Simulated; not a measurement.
Calculated 119Sn Mössbauer parameters for ZrO2 with Sn replacing Zr

Cell: a supercell of ZrO2 (fluorite type, Fm-3m) built from a Materials Project structure (computed, not necessarily an observed phase), with all atoms left at the host's positions.

Space group Fm-3m (No. 225); a = 10.1803 Å.

| site | Wyckoff | site symmetry | x | y | z |
| --- | --- | --- | --- | --- | --- |
| Sn | 4a | m-3m | 0.0000 | 0.0000 | 0.0000 |
| Zr2 | 24d | m.mm | 0.2500 | 0.2500 | 0.0000 |
| Zr8 | 4b | m-3m | 0.5000 | 0.5000 | 0.5000 |
| O9 | 32f | .3m | 0.1250 | 0.1250 | 0.1250 |
| O12 | 32f | .3m | 0.6250 | 0.3750 | 0.3750 |

One atom of each set is listed; the run and its k-mesh use a cell of 24 atoms with edges of 7.20, 7.20, 7.20 Å.

The numbers come from a DFT calculation (PBE, plane waves and PAW, scalar-relativistic, 420 eV cutoff, Γ-centred 3×3×3 k-points, Fermi–Dirac smearing 0.01 eV).

Isomer shifts (against SnO₂) follow from the electron density at the nucleus, δ = α(ρ − ρ₀), with α = 0.099 mm s⁻¹ a₀³ and ρ₀ = 183191.44 a₀⁻³ from a line fitted to 8 measured compounds at this level of theory (rms miss 0.12 mm/s). ΔE_Q = ½eQV_zz(1 + η²/3)^½ with Q = -0.132 b for the 23.9 keV state.

Task: What would the 119Sn spectrum's parameters be?

Result: 

```
site  atoms    first shell  ρ − ρ₀ (a₀⁻³)  δ (mm/s)  ΔE_Q (mm/s)  η
  Sn      1  8 O at 2.20 Å            0.8      0.08         0.00  –
```

The shift of Sn is typical of Sn(IV) in an ionic setting.

The defect repeats with the cell of 24 atoms, so it feels its images: sites between two images don't show the values beside a lone defect, and zeros or small values of η there can come from the images' arrangement. This high-symmetry form of ZrO2 is unstable when cold, to shifts of the oxygen columns, towards the tetragonal form. The symmetry of the cell holds that distortion back, wholly or in part, and it would change the field gradients, the more the larger the distortion. The neighbours have not yet relaxed around the defect (largest force 0.094 eV/Å), so a real crystal will differ.

A run of the calculation behind this (24 atoms in its input) took 19 s of wall time on one thread of Arm Neoverse V1. Command: `dft run input.yaml --threads 1 --pin off --max-ram 2560MiB --backend cpu --events-out ev --progress --plain --runs-dir out`. The machine was shared with other jobs. The program was a development build.
